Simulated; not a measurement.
# Gd2CCl (R-3m): zero-pressure volume and bulk modulus with PBEsol

One table from this session's results is given with a row withheld; the runs are named, their logs left out.

Program: an electronic-structure code. Level of theory: DFT PBEsol with U = 6 eV on Gd 4f, scalar-relativistic, plane waves, PAW. These are calculated values, not measurements.

6 further runs of the same task are left out: 1 that didn't finish, 5 set aside as unsound or not needed.

## Starting point

It takes space group R-3m (No. 166, trigonal). Conventional cell: a = 3.693 Å, b = 3.693 Å, c = 20.616 Å, α = 90.00°, β = 90.00°, γ = 120.00°. Around C (site symmetry -3m) lie 6 Gd at 2.50 Å. Cl (site symmetry -3m) has 6 Gd at 3.02 Å as nearest neighbours. Gd (site symmetry 3m) is surrounded by 3 C at 2.50 Å and 3 Cl at 3.02 Å.

Structure file:

```cif
data_structure
_symmetry_space_group_name_H-M 'R-3m:H'
_symmetry_Int_Tables_number 166
_cell_length_a 3.6932
_cell_length_b 3.6932
_cell_length_c 20.6158
_cell_angle_alpha 90.000
_cell_angle_beta 90.000
_cell_angle_gamma 120.000
_cell_volume 243.53
loop_
_atom_site_label
_atom_site_type_symbol
_atom_site_symmetry_multiplicity
_atom_site_Wyckoff_symbol
_atom_site_fract_x
_atom_site_fract_y
_atom_site_fract_z
_atom_site_occupancy
C1 C 3 b 0.66667 0.33333 0.83333 1
Cl1 Cl 3 a 0.00000 0.00000 0.00000 1
Gd1 Gd 6 c 0.00000 0.00000 0.77014 1
```

At PBE+U (U_eff = 6 eV on Gd 4f), an earlier run found 1.02 GPa for this cell of 20.294 Å³/atom (8×8×8 mesh), a metal on this mesh, moments in the atoms' spheres C -0.16; Gd 7.00 μB.

The first run:

input.yaml reads:

```yaml
crystal:
  lattice:
    - [1.8466214968, 1.0661474183, 6.8719360676]
    - [-1.8466214968, 1.0661474183, 6.8719360676]
    - [0.0, -2.1322948366, 6.8719360676]
  atoms:
    - { symbol: C, position: [0.5, 0.5, 0.5] }
    - { symbol: Cl, position: [0.0, 0.0, 0.0] }
    - { symbol: Gd, position: [0.7701423941, 0.7701423941, 0.7701423941], spin: 7.7 }
    - { symbol: Gd, position: [0.2298576059, 0.2298576059, 0.2298576059], spin: 7.7 }
basis:
  ecutwfc: 420
  ecutrho_ratio: 4
kpoints:
  mp_grid: { grid: [8, 8, 8] }
hamiltonian:
  xc: pbesol
  hubbard: { sites: [{ species: Gd, l: f, u_eff: 6.0 }] }
scf:
  occupations: { method: gaussian, width: 0.05 }
  lower_state_search: "off"
output:
  forces: true
  stress: true
  eigenvalues: true
  populations: true
magnetization:
  spin_polarized: true
relax:
  f_tol: 0.02
  max_steps: 40
  cell: { stress_tol: 0.2, fix: [volume] }
checkpoint:
  read: start.run
  write: ck
  compress: false
  write_wavefunctions: false
  write_every: 100000
```

start.run holds the state of a PBE+U run on this cell.

Launch:

```bash
$ dft run input.yaml --threads 4 --pin off --max-ram 6144MiB --backend cpu --events-out ev --progress --plain --runs-dir out
```

Among the steps run: At the given cell; Stepping to 19.908 Å³/atom; Stepping to 19.456 Å³/atom; Volume × 0.98 of the new zero; Volume × 1.02 of the new zero; Volume × 0.96 of the new zero; Volume × 1.04 of the new zero.

One table of the session follows, with a row left open; its other results are not shown here.

It belongs to the step «Energy and pressure against volume». 

| volume (Å³/atom) | energy (meV/atom) | pressure (GPa) |
| --- | --- | --- |
| 18.677 | 8.46 | 3.61 |
| 19.067 | 2.08 | 1.72 |
| 19.456 | 0.00 | 0.06 |
| 19.845 | ? | ? |
| 20.234 | 6.73 | -2.66 |

Estimate the missing values for volume (Å³/atom) = 19.845.

Worked estimate for «energy (meV/atom)». A straight line through the neighbours (19.456, 0.00) and (20.234, 6.73) gives 0.00 + (6.73 − 0.00) × (19.845 − 19.456) / (20.234 − 19.456) = 3.36; a parabola fitted to 3 rows on both sides gives 1.55.

**Answer.** energy (meV/atom): 1.69; pressure (GPa): -1.40. In «energy (meV/atom)» the line misses by +1.67 and the parabola by -0.14.

Limits of these values: Warnings in the runs' records: filled band counts differ across k points.

Wall times with 4 atoms in the input, where recorded: PBE+U fixed-volume relaxation, 25 s; PBEsol+U fixed-volume relaxation (7 runs), 12 to 43 s each. They ran on 4 threads of Arm Neoverse V2. The times give a sense of scale, and aren't a controlled comparison. The hosts were shared, so the times are rough. The program was a development build.
